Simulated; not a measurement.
The system is CuO.

```xyz
4
Lattice="2.8795 0.0000 0.0000 0.0391 2.8793 0.0000 0.0175 0.0172 5.1763" Properties=species:S:1:pos:R:3 pbc="T T T"
Cu    0.0195    1.4396    0.0000
Cu    1.4485    0.0086    2.5882
O     2.8881    0.0177    3.8817
O     0.0479    2.8788    1.2947
```

The cell comes from a database or a generator and needn't be the stable form of this composition.

```yaml
Program: an electronic-structure code
Task: relaxation of cell and atoms
Functional: BLYP
Potentials_or_basis: built-in PAW
Cutoff: "420 eV (not typed: the program's choice for these potentials)"
k_mesh: 9 × 9 × 5
Occupations: fermi-dirac, width 0.05 eV
Spin: no spin polarisation
```

At the start: volume 10.73 Å³/atom.

**Question.** How do energy, volume and symmetry change on relaxing?

**Answer.** It ends after 11 steps and the volume is 11.65 Å³/atom (+8.6 %); space group P4_2/mmc (No. 131, to 0.05 Å).

Step by step:
```csv
step,energy change (eV),largest force (eV/Å),volume (Å³)
1,0.0000,0.0118,42.92
2,-0.0848,0.0083,44.65
3,-0.0974,0.0038,45.99
4,-0.1038,0.0025,46.23
5,-0.1037,0.0003,46.26
6,-0.1285,0.0002,46.26
7,-0.1282,0.0011,46.54
8,-0.1280,0.0002,46.58
9,-0.1295,0.0003,46.58
10,-0.1294,0.0000,46.59
11,-0.1295,0.0000,46.59
```

Final structure:
```xyz
4
Lattice="2.9942 -0.0194 -0.0049 0.0212 2.9942 -0.0049 0.0092 0.0091 5.1964" Properties=species:S:1:pos:R:3 pbc="T T T"
Cu    0.0106    1.4971   -0.0025
Cu    1.5017   -0.0052    2.5957
O     3.0010   -0.0125    3.8924
O     0.0236    2.9964    1.2942
```

Caveat: the plane-wave basis is chosen anew once the cell has moved, so the energies of steps on either side of that aren't comparable; the pressure holds a Pulay correction of +0.8 GPa for the finite cutoff; the run has no spin polarisation; the PAW data sets come from PBE, with cores solved anew for the run's functional, which leaves a small shift of forces and pressure.

A run of the BLYP cell relaxation behind this (4 atoms in its input) took 81 s of wall time on 2 threads of Arm Neoverse V1, with a peak memory of 0.5 GiB. Launch command: `dft run input.yaml --threads 2 --pin off --max-ram 5632MiB --backend cpu --events-out ev --progress --plain --runs-dir out`. The host was shared with other jobs. The program was a development build.
